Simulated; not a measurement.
Write a Python script for the DFT code, driven from Python that makes a scan of the Hubbard U of KNbO₃, space group P4mm. Level of theory (first run): LDA, PAW, cutoff 470 eV, 4×4×4 k-points, fixed occupations.

```xyz
5
Lattice="3.9960 0.0000 0.0000 0.0000 3.9960 0.0000 0.0000 0.0000 4.0630" Properties=species:S:1:pos:R:3 pbc="T T T"
K     0.0000    0.0000    0.0731
Nb    1.9980    1.9980    2.0315
O     1.9980    1.9980    0.1788
O     1.9980    0.0000    2.1940
O     0.0000    1.9980    2.1940
```

`run_plus_u.py`:
```python
"""How the states of KNbO3 follow the Hubbard U."""

import dft as az
import numpy as np
from tabulate import tabulate


def count_gap(report):
    # lowest empty less highest filled band, counting bands; zero where they overlap
    return max(report.get("gap_by_band_count_ev") or 0.0, 0.0)

xtal = (
    az.Lattice.from_parameters(3.996, 3.996, 4.063, alpha=90.0, beta=90.0, gamma=90.0)
    .atom("K", (0.0, 0.0, 0.018))
    .atom("Nb", (0.5, 0.5, 0.5))
    .atom("O", (0.5, 0.5, 0.044))
    .atom("O", (0.5, 0.0, 0.54))
    .atom("O", (0.0, 0.5, 0.54))
)

calc = (
    xtal.calculation()
    .functional("lda")
    .mixing("broyden")
    .occupations(az.OccupationsMethod.FIXED)
    .basis(470)
    .scf(tolerance=1e-05, algorithm="direct_min")
    .kpoints(4, 4, 4)
    .band_table()
)
rows = []
for u in [0.0, 2.0, 4.0, 6.0]:
    data = calc.hubbard("Nb", "d", u_eff=u).run(threads=1, pin="off").report
    shell = data["hubbard"]["n_scf"]
    rows.append((u, count_gap(data), sum(shell) / len(shell), data["n_iterations"]))
print(tabulate(rows, headers=["U_eff eV", "gap by band count eV", "Nb d occupation (projector)", "iterations"], floatfmt=".4f", tablefmt="github"))
```

```console
$ python run_plus_u.py
|   U_eff eV |   gap by band count eV |   Nb d occupation (projector) |   iterations |
|------------|------------------------|-------------------------------|--------------|
|     0.0000 |                 1.5019 |                        3.2167 |            6 |
|     2.0000 |                 1.6917 |                        3.1417 |            6 |
|     4.0000 |                 1.9113 |                        3.0603 |            6 |
|     6.0000 |                 2.1702 |                        2.9712 |            6 |
```

From U = 0 to 6 eV the gap on the mesh goes from 1.50 eV to 2.17 eV.

No spin polarisation was allowed. Semilocal gaps usually lie well under measured ones. U, its shell and the double counting are chosen to explore, and aren't derived for this compound. Under fixed occupations the level called the Fermi level is the highest filled one on the SCF mesh; off the mesh a filled band can lie a little above it. The structure is a deposited one; some such entries were measured under pressure or heat, so a shift against it needn't be the functional's error alone. Levels are Kohn-Sham eigenvalues on this mesh, without spin-orbit coupling. Shell occupations and the effect of U depend on the projectors; a run with no .spin step is spin-unpolarised, and each U may end in a state that isn't the lowest. The whole script took 44 s on 1 thread of Arm Neoverse V1, with other jobs on the host, peak memory 0.45 GiB.

(A comment or docstring line of the script was reworded after the run, the code is as it ran; lines on the test bed's own set-up are left out of the output.)
